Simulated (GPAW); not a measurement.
# ZrSe3 (P2_1/m) in GPAW: single point with PBEsol

Aim: the single point of ZrSe3 with PBEsol.

Everything below comes from runs of GPAW 26.7.0. Logs are shortened: lines on timing, memory, paths and dates and some standing lists are left out, and cuts for length are marked. The log counts tension as positive stress, the text compression.

## Step 1: The structure

It takes space group P2_1/m (No. 11, monoclinic). The conventional cell has a = 5.411 Å, b = 3.749 Å, c = 9.444 Å, α = 90.00°, β = 97.48°, γ = 90.00°. Zr (site symmetry m) has 8 Se at 2.72 to 2.87 Å as nearest neighbours. Se (site symmetry m) has 1 Se at 2.34 Å as nearest neighbours. Se (site symmetry m) has 1 Se at 2.34 Å as nearest neighbours. Se (site symmetry m) has 4 Zr at 2.72 to 2.87 Å as nearest neighbours.

## Step 2: Single point, PBEsol

The input, run.py:

```python
from ase import Atoms
from ase.dft.bandgap import bandgap
from ase.io import write
from ase.units import GPa
from gpaw import GPAW, PW, setup_paths

setup_paths.insert(0, '.')

atoms = Atoms(['Zr', 'Zr', 'Se', 'Se', 'Se', 'Se', 'Se', 'Se'],
              cell=[[5.4109, 0.0, 0.0],
                    [0.0, 3.7488, 0.0],
                    [-1.2294209091, 0.0, 9.3636349901]],
              scaled_positions=[[0.715, 0.75, 0.344],
                                [0.285, 0.25, 0.656],
                                [0.112, 0.75, 0.831],
                                [0.888, 0.25, 0.169],
                                [0.544, 0.75, 0.826],
                                [0.456, 0.25, 0.174],
                                [0.238, 0.75, 0.446],
                                [0.762, 0.25, 0.554]],
              pbc=True)

calc = GPAW(mode=PW(450),
            xc='PBEsol',
            kpts={'size': (4, 5, 2), 'gamma': True},
            occupations={'name': 'fermi-dirac', 'width': 0.05},
            nbands=53,
            maxiter=120,
            txt='gpaw.txt')
atoms.calc = calc
energy = atoms.get_potential_energy()
forces = atoms.get_forces()
stress = atoms.get_stress()
calc.write('gs.gpw')
write('result.traj', atoms)
print(f'Energy: {energy:.6f} eV')
print('Forces (eV/A):')
print(forces.round(4))
print('Stress (GPa):', (stress / GPa).round(3))
print('Fermi level:', round(calc.get_fermi_level(), 4), 'eV')
print(f'Gap: {bandgap(calc)[0]:.4f} eV, direct: {bandgap(calc, direct=True)[0]:.4f} eV')
```

Potentials or basis: PAW data sets generated in the run's folder for this functional, pw.

Launch:

```bash
$ gpaw-setup -f PBEsol Se Zr
$ OMP_NUM_THREADS=1 python run.py
```

gpaw.txt:

```text
__  _  _
 | _ |_)|_||  |
 |__||  | ||/\| - 26.7.0

Input parameters:
  mode=PW(ecut=450.00000000000006),
  kpts=MonkhorstPack(size=(4, 5, 2), gamma=True),
  maxiter=120,
  nbands=53,
  occupations=Occupations(name='fermi-dirac', width=0.05),
  xc=XC(name='PBEsol')

Diagonalizing LCAO Hamiltonian
Converting LCAO to pw mode

         Se   Se

          Zr
                 Se
           Se
                  Zr

              Se   Se

Atoms  # Å, Bohr magnetons
|   | symbol |         x |        y |        z |    initial magnetic moments |
|---|--------|-----------|----------|----------|-----------------------------|
| 0 |     Zr |  3.445873 | 2.811600 | 3.221090 | ( 0.0000,  0.0000,  0.0000) |
| 1 |     Zr |  0.735606 | 0.937200 | 6.142545 | ( 0.0000,  0.0000,  0.0000) |
| 2 |     Se | -0.415628 | 2.811600 | 7.781181 | ( 0.0000,  0.0000,  0.0000) |
| 3 |     Se |  4.597107 | 0.937200 | 1.582454 | ( 0.0000,  0.0000,  0.0000) |
| 4 |     Se |  1.928028 | 2.811600 | 7.734363 | ( 0.0000,  0.0000,  0.0000) |
| 5 |     Se |  2.253451 | 0.937200 | 1.629272 | ( 0.0000,  0.0000,  0.0000) |
| 6 |     Se |  0.739472 | 2.811600 | 4.176181 | ( 0.0000,  0.0000,  0.0000) |
| 7 |     Se |  3.442007 | 0.937200 | 5.187454 | ( 0.0000,  0.0000,  0.0000) |

Unit cell  # Å
| periodic |         x |        y |        z |  lengths |    angles |
|----------|-----------|----------|----------|----------|-----------|
|      yes |  5.410900 | 0.000000 | 0.000000 | 5.410900 | 90.000000 |
|      yes |  0.000000 | 3.748800 | 0.000000 | 3.748800 | 97.480000 |
|      yes | -1.229421 | 0.000000 | 9.363635 | 9.444000 | 90.000000 |

Number of symmetries: 2
Symmetry operations  # r_c * U_cc + t_c -> r_c
|   | kind |            matrix            |
|---|------|------------------------------|
| 0 |  E   |  1, 0, 0,  0, 1, 0,  0, 0, 1 |
| 1 |  i   | -1, 0, 0,  0,-1, 0,  0, 0,-1 |

BZ-sampling:
  Number of BZ points: 40
  Number of IBZ points: 22

  Monkhorst-Pack size: [4, 5, 2]
  Monkhorst-Pack shift: [0.125, 0.0, 0.25]

K-points  # in reciprocal-cell coordinates
|     |                                coordinates |     weight |
|-----|--------------------------------------------|------------|
|   0 | (  0.00000000,   0.00000000,   0.00000000) | 0.02500000 |
|   1 | (  0.00000000,   0.00000000,   0.50000000) | 0.02500000 |
|   2 | (  0.00000000,   0.20000000,   0.00000000) | 0.05000000 |
|   3 | (  0.00000000,   0.20000000,   0.50000000) | 0.05000000 |
|   4 | (  0.00000000,   0.40000000,   0.00000000) | 0.05000000 |
|   5 | (  0.00000000,   0.40000000,   0.50000000) | 0.05000000 |
|   6 | (  0.25000000,  -0.40000000,   0.00000000) | 0.05000000 |
|   7 | (  0.25000000,  -0.40000000,   0.50000000) | 0.05000000 |
|   8 | (  0.25000000,  -0.20000000,   0.00000000) | 0.05000000 |
|   9 | (  0.25000000,  -0.20000000,   0.50000000) | 0.05000000 |
| ... |                                            |            |
|  21 | (  0.50000000,   0.40000000,   0.50000000) | 0.05000000 |

Plane wave coefficients: 4142
Cutoff: 450.00000000000006 eV

Spin-components: 1 (collinear spins)
Bands:           53
Projectors:      42
Spin-degeneracy: 2
Datatype:        complex128

Parallelization:
  kpt:    1
  domain: 1
  band:   1

Density:
  Valence electrons: 60.0
  Components: 1
  Grid points: [27 20 48]
  Charge: 0.0  # |e|

Potential:
  Grid points: [27 20 48]

species:
  Zr:
    name:    Zirconium
    Z:       40.0
    valence: 12
    core:    28
    charge:  0.0  # [|e|]
    compensation charges:
      type: gauss
      rc: 0.40  # [Å]
      lmax: 2
    cutoffs:
      filter: 2.39  # [Å]
      core: 1.59  # [Å]
    projectors
    | kind |    occ | energy [eV] | rcut [Å] |
    |------|--------|-------------|----------|
    |   4s |  2.000 |     -54.429 |    1.323 |
    |   5s |  2.000 |      -4.463 |    1.323 |
    |   4p |  6.000 |     -32.434 |    1.334 |
    |   5p |  0.000 |      -1.454 |    1.334 |
    |   4d |  2.000 |      -3.613 |    1.244 |
    |    d |        |      23.598 |    1.244 |

    Using partial waves for Zr as LCAO basis

  Se:
    name:    Selenium
    Z:       34.0
    valence: 6
    core:    28
    charge:  0.0  # [|e|]
    compensation charges:
      type: gauss
      rc: 0.27  # [Å]
      lmax: 2
    cutoffs:
      filter: 1.77  # [Å]
      core: 2.67  # [Å]
    projectors
    | kind |    occ | energy [eV] | rcut [Å] |
    |------|--------|-------------|----------|
    |   4s |  2.000 |     -17.281 |    0.847 |
    |   4p |  4.000 |      -6.511 |    1.005 |
    |    s |        |       9.930 |    0.847 |
    |    p |        |      20.700 |    1.005 |
    |    d |        |       0.000 |    0.847 |

    Using partial waves for Se as LCAO basis

Reference energy: -592025.691392  # eV

eigensolver:
  PPCG
  Converge bands: occupied
  niter=2

density mixing:
  MSR1-Mixer
  Pratt-step length: 0.05
  Maximum mixing coefficient: 0.75
  Old densities: 10
  SVD Regularization: 0.005
  Good broyden scale: 1.0
  Trust region scale: 1.0
  Backstep threshold: 4.0
  History deletion threshold: 6.0
  Fourier metric: weight=20.0, sigma=0.015

occupation numbers:
  Fermi-Dirac:
    width: 0.0500  # eV

poisson solver:
  ecut: 3600.0000000000005  # eV

xc functional:
  name: PBEsol with 2 nearest neighbor stencil

convergence criteria:
- Maximum [total energy] change in last 3 cyles: 0.0005 eV / valence electron
- Maximum integral of absolute [dens]ity change: 0.0001 electrons / valence electron
- Maximum integral of absolute [eigenst]ate change: 4e-08 eV^2 / valence electron
maximum number of iterations: 120

SCF iterations
|iter     | |      energy | eigst |  dens |
|---------|-|-------------|-------|-------|
|iter:   1| |  -48.267511 | +0.20 |       |
|iter:   2| |  -48.236505 | -1.47 | -1.16 |
|iter:   3| |  -50.135081 | -1.09 | -1.20 |
|iter:   4| |  -47.700638 | -1.21 | -1.10 |
|iter:   5| |  -47.556301 | -2.15 | -1.52 |
|iter:   6| |  -47.549871 | -3.01 | -1.89 |
|iter:   7| |  -47.545710c| -3.79 | -2.41 |
|iter:   8| |  -47.545428c| -4.72 | -2.98 |
|iter:   9| |  -47.545399c| -5.84 | -3.39 |
|iter:  10| |  -47.545400c| -6.77 | -4.02c|
|iter:  11| |  -47.545403c| -7.64c| -4.53c|

Converged in 11 steps
Energy contributions relative to reference atoms: (reference = -592025.691392)

Energy contributions:
  Kinetic:          53.783753
  Coulomb:         -56.043490
  Zero:              0.261508
  External:          0.000000
  Xc:              -45.545823
  Entropy:          -0.002702
  Spinorbit:         0.000000
  ----------------------------
  Free energy:     -47.546754
  Extrapolated:    -47.545403

dipole moment: (0.000094, 0.000084, 0.000211)  # |e|*Ang

Fermi level: 6.426
Eigenvalues  # (at kpt = [0.000, 0.000, 0.000])
| band index |      eig [eV] | occ [0-2] |
|------------|---------------|-----------|
|          0 |       -42.693 |     2.000 |
|        ... |               |           |
|         22 |         4.287 |     2.000 |
|         23 |         5.180 |     2.000 |
|         24 |         5.443 |     2.000 |
|         25 |         5.585 |     2.000 |
|         26 |         5.594 |     2.000 |
|         27 |         5.705 |     2.000 |
[... 8 lines left out ...]
|         36 |         9.788 |     0.000 |
|         37 |         9.842 |     0.000 |
|        ... |               |           |
|         52 |        16.263 |     0.000 |

Gap: 0.330 eV
Transition (v -> c):
  (s=0, k=0, n=29, [0.00, 0.00, 0.00]) -> (s=0, k=16, n=30, [0.50, 0.00, 0.00])
Direct/indirect transitions are different
Direct gap: 0.599 eV
Transition at: (s=0, k=1, n=29, [0.00, 0.00, 0.50])

Forces  # eV/Ang
|        x |        y |        z |
|----------|----------|----------|
| -0.00569 | -0.00000 | -0.11354 |  # Zr   0
|  0.00569 |  0.00000 |  0.11354 |  # Zr   1
| -0.26182 |  0.00000 | -0.08903 |  # Se   2
|  0.26182 | -0.00000 |  0.08903 |  # Se   3
|  0.25041 | -0.00000 | -0.09969 |  # Se   4
| -0.25041 |  0.00000 |  0.09969 |  # Se   5
| -0.02731 | -0.00000 | -0.14181 |  # Se   6
|  0.02731 |  0.00000 |  0.14181 |  # Se   7

Stress tensor  # eV/Ang^3
|        x |        y |        z |
|----------|----------|----------|
| 0.002855 | 0.000000 | 0.000114 |
| 0.000000 | 0.008079 | 0.000000 |
| 0.000114 | 0.000000 | 0.004918 |

# Writing to gs.gpw (mode='')
```

It took 84 s on 1 thread of Arm Neoverse V2, shared host; peak memory 0.28 GiB.

What came out:

| Property | Result |
| --- | --- |
| Free energy | -47.5468 eV |
| Pressure | -0.8 GPa |
| Largest force | 0.277 eV/Å |
| Band gap on the k mesh | 0.33 eV, indirect (least direct gap 0.60 eV) |

Forces in eV/Å, atoms in the order of the input:
```
Zr  -0.006  0.000 -0.114
Zr   0.006  0.000  0.114
Se  -0.262  0.000 -0.089
Se   0.262  0.000  0.089
Se   0.250  0.000 -0.100
Se  -0.250  0.000  0.100
Se  -0.027  0.000 -0.142
Se   0.027  0.000  0.142
```

Levels at points of the mesh, in eV from the valence-band top:
| k point | band 26 | band 27 | band 28 | band 29 | band 30 | band 31 | band 32 | band 33 | band 34 | band 35 |
| --- | --- | --- | --- | --- | --- | --- | --- | --- | --- | --- |
| (0.00, 0.00, 0.00) | -0.70 | -0.69 | -0.58 | -0.11 | 0.00 | 0.66 | 1.04 | 2.67 | 2.87 | 3.05 |
| (0.00, 0.00, 0.50) | -0.74 | -0.69 | -0.59 | -0.14 | -0.09 | 0.50 | 1.20 | 2.67 | 2.84 | 3.07 |
| (0.50, 0.00, 0.00) | -1.68 | -0.97 | -0.55 | -0.37 | -0.30 | 0.33 | 0.67 | 1.14 | 1.23 | 2.08 |
| (0.50, 0.00, 0.50) | -1.61 | -1.47 | -0.89 | -0.45 | -0.42 | 0.34 | 0.57 | 1.16 | 1.26 | 2.13 |

Caveat: the cutoff is short for stress and forces, so pressures can be off by a GPa or more; an odd mesh through Γ misses points on the zone boundary, where band edges often lie; this functional lacks dispersion, which binds the layers, so the pressure and a relaxed spacing across them are unreliable.
